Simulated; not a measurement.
Relaxed (001) slab cut from TlF (space group Fmmm (No. 69)); the slab's formula is TlF, its outer planes TlF (top) and TlF (bottom):

```yaml
crystal:
  lattice:
    - [4.02104, 0.00000, 0.00000]
    - [-0.00264, 4.02104, 0.00000]
    - [0.00000, 0.00000, 23.53592]
  atoms:
    - { symbol: Tl, position: [0.50000, 0.50000, 0.30202] }
    - { symbol: F, position: [0.00000, 0.00000, 0.32359] }
    - { symbol: Tl, position: [0.00000, 0.00000, 0.42760] }
    - { symbol: F, position: [0.50000, 0.50000, 0.40595] }
    - { symbol: Tl, position: [0.50000, 0.50000, 0.57240] }
    - { symbol: F, position: [0.00000, 0.00000, 0.59405] }
    - { symbol: Tl, position: [0.00000, 0.00000, 0.69798] }
    - { symbol: F, position: [0.50000, 0.50000, 0.67641] }
```

Computed with DFT PBE, scalar-relativistic, plane waves, PAW. Settings: cutoff 420 eV, Γ-centred mesh 7×7×1 on the computed 8-atom cell, Gaussian smearing of 0.05 eV; no spin polarisation. A dipole correction removes the field between periodic images along c.

The potential is the smooth part; its values at the atoms depend on the PAW datasets.

Q: How does the plane-averaged electrostatic potential energy of an electron run along c, counted from the top of the valence band?

A: z (Å), V (eV) and a bar:
```
     2.35       5.80 ##############################
     2.65       5.80 ##############################
     2.94       5.80 ##############################
     3.24       5.80 ##############################
     3.53       5.80 ##############################
     3.82       5.80 ##############################
     4.12       5.80 ##############################
     4.41       5.79 ##############################
     4.71       5.77 ##############################
     5.00       5.72 ##############################
     5.30       5.61 ##############################
     5.59       5.36 #############################
     5.88       4.77 ###########################
     6.18       3.31 ########################
     6.47       0.11 ################
     6.77      -2.64 #########
     7.06      -4.57 ####
     7.35      -5.99
     7.65      -4.47 ####
     7.94      -0.05 ###############
     8.24       4.06 ##########################
     8.53       5.23 #############################
     8.83       4.83 ############################
     9.12       1.67 ###################
     9.41      -3.10 #######
     9.71      -5.86
    10.00      -5.35 ##
    10.30      -3.31 #######
    10.59      -1.13 ############
    10.89       2.21 #####################
    11.18       4.29 ##########################
    11.47       5.03 ############################
    11.77       5.22 #############################
    12.06       5.03 ############################
    12.36       4.29 ##########################
    12.65       2.21 #####################
    12.94      -1.13 ############
    13.24      -3.31 #######
    13.53      -5.35 ##
    13.83      -5.86
    14.12      -3.10 #######
    14.42       1.67 ###################
    14.71       4.83 ############################
    15.00       5.23 #############################
    15.30       4.05 ##########################
    15.59      -0.05 ###############
    15.89      -4.47 ####
    16.18      -5.99
    16.48      -4.57 ####
    16.77      -2.64 #########
    17.06       0.11 ################
    17.36       3.31 ########################
    17.65       4.77 ###########################
    17.95       5.36 #############################
    18.24       5.61 ##############################
    18.53       5.72 ##############################
    18.83       5.77 ##############################
    19.12       5.79 ##############################
    19.42       5.80 ##############################
    19.71       5.80 ##############################
    20.01       5.80 ##############################
    20.30       5.80 ##############################
    20.59       5.80 ##############################
    20.89       5.80 ##############################
    21.18       5.80 ##############################
```

The vacuum level lies 5.81 eV above the top of the valence band.

Spin-orbit coupling is left out, which matters for the bands of heavy elements.

Wall-clock times: PBE cell relaxation (2 atoms), 37 s; PBE relaxation (8 atoms), 5.8 min. They ran on one thread (processor not recorded). Launch command: `dft run input.yaml --threads 1 --pin off --max-ram 3072MiB --backend cpu --events-out ev --progress --plain --runs-dir out`. This isn't a like-for-like benchmark. The program was a development build.
